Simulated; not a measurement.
Density of states of ScPt$_{3}$ (Pm-3m, a = 3.951 Å, b = 3.951 Å, c = 3.951 Å, α = 90.00°, β = 90.00°, γ = 90.00°), in states per eV and primitive cell, averaged over bins of 0.3 eV. Level of theory: DFT PBEsol, scalar-relativistic, plane waves, PAW.

Settings: cutoff 420 eV, Γ-centred mesh 10×10×10 on the computed 4-atom cell, Gaussian smearing of 0.10 eV; no spin polarisation.

The cell is relaxed at this level. The states (both spins) are summed by tetrahedra on a 15×15×15 mesh at the self-consistent density. Energies are bin centres; the table starts no lower than −8 eV and ends at 6 eV, or lower where the solved bands end.

It is a metal at this level.

| E − E_F (eV) | total | Pt 5d | Sc 3d | Pt 6s | Sc 4s |
| --- | --- | --- | --- | --- | --- |
| -7.90 | 0.39 | 0.03 | 0.00 | 0.27 | 0.07 |
| -7.60 | 0.49 | 0.05 | 0.00 | 0.34 | 0.07 |
| -7.30 | 0.64 | 0.09 | 0.01 | 0.44 | 0.08 |
| -7.00 | 0.92 | 0.18 | 0.02 | 0.62 | 0.07 |
| -6.70 | 1.26 | 0.40 | 0.05 | 0.71 | 0.06 |
| -6.40 | 1.83 | 0.92 | 0.14 | 0.71 | 0.03 |
| -6.10 | 1.58 | 1.02 | 0.12 | 0.40 | 0.03 |
| -5.80 | 3.50 | 2.48 | 0.29 | 0.56 | 0.13 |
| -5.50 | 7.42 | 5.37 | 0.51 | 1.11 | 0.34 |
| -5.20 | 6.94 | 5.97 | 0.33 | 0.40 | 0.18 |
| -4.90 | 5.52 | 4.88 | 0.24 | 0.21 | 0.11 |
| -4.60 | 4.37 | 3.91 | 0.21 | 0.11 | 0.07 |
| -4.30 | 4.31 | 3.86 | 0.18 | 0.13 | 0.05 |
| -4.00 | 5.60 | 5.14 | 0.20 | 0.14 | 0.02 |
| -3.70 | 5.88 | 5.25 | 0.25 | 0.22 | 0.05 |
| -3.40 | 6.15 | 5.35 | 0.27 | 0.32 | 0.06 |
| -3.10 | 4.38 | 3.80 | 0.16 | 0.26 | 0.04 |
| -2.80 | 5.86 | 5.07 | 0.34 | 0.30 | 0.03 |
| -2.50 | 7.93 | 6.95 | 0.57 | 0.28 | 0.03 |
| -2.20 | 6.07 | 5.28 | 0.42 | 0.24 | 0.02 |
| -1.90 | 7.43 | 6.69 | 0.39 | 0.18 | 0.02 |
| -1.60 | 5.00 | 4.44 | 0.25 | 0.14 | 0.02 |
| -1.30 | 3.38 | 2.98 | 0.14 | 0.11 | 0.03 |
| -1.00 | 3.79 | 2.91 | 0.36 | 0.15 | 0.21 |
| -0.70 | 3.24 | 2.07 | 0.46 | 0.20 | 0.32 |
| -0.40 | 2.77 | 1.83 | 0.37 | 0.14 | 0.25 |
| -0.10 | 3.22 | 2.57 | 0.25 | 0.10 | 0.15 |
| 0.20 | 1.72 | 1.47 | 0.09 | 0.04 | 0.04 |
| 0.50 | 0.68 | 0.48 | 0.07 | 0.05 | 0.04 |
| 0.80 | 0.14 | 0.03 | 0.03 | 0.02 | 0.02 |
| 1.10 | 0.18 | 0.04 | 0.02 | 0.02 | 0.01 |
| 1.40 | 0.31 | 0.08 | 0.04 | 0.04 | 0.01 |
| 1.70 | 1.12 | 0.32 | 0.34 | 0.19 | 0.00 |
| 2.00 | 6.55 | 2.00 | 2.55 | 1.36 | 0.02 |
| 2.30 | 4.84 | 1.08 | 3.08 | 0.34 | 0.01 |
| 2.60 | 8.24 | 1.92 | 5.39 | 0.46 | 0.01 |
| 2.90 | 2.65 | 0.37 | 2.08 | 0.08 | 0.03 |
| 3.20 | 2.75 | 0.23 | 2.22 | 0.12 | 0.07 |
| 3.50 | 2.34 | 0.24 | 1.77 | 0.12 | 0.05 |
| 3.80 | 2.06 | 0.23 | 1.55 | 0.08 | 0.06 |
| 4.10 | 1.71 | 0.21 | 1.24 | 0.07 | 0.03 |
| 4.40 | 1.29 | 0.16 | 0.88 | 0.05 | 0.01 |
| 4.70 | 0.69 | 0.06 | 0.35 | 0.04 | 0.02 |
| 5.00 | 1.08 | 0.09 | 0.49 | 0.08 | 0.07 |
| 5.30 | 3.00 | 0.22 | 1.27 | 0.47 | 0.35 |
| 5.60 | 2.10 | 0.12 | 0.69 | 0.45 | 0.24 |

The columns after the total are the main Löwdin projections on the occupied valence shells of the potentials; 4 others are left out. The rest of the total lies in those, in shells that are empty in the free atom, which aren't projected, and between the atoms.

Spin-orbit coupling is left out, which matters for the bands of heavy elements.

Run times: 3 timed runs behind this took 1.6 to 45 s of wall time each, on 1 to 4 threads of Arm Neoverse V1 (where recorded). Among them: PBEsol single point, 45 s on one thread. Launch command of the longest: `dft run input.yaml --threads 1 --pin off --max-ram 2560MiB --backend cpu --events-out ev --progress --plain --runs-dir out`. Some hosts were shared, so the times are rough. The program was a development build.
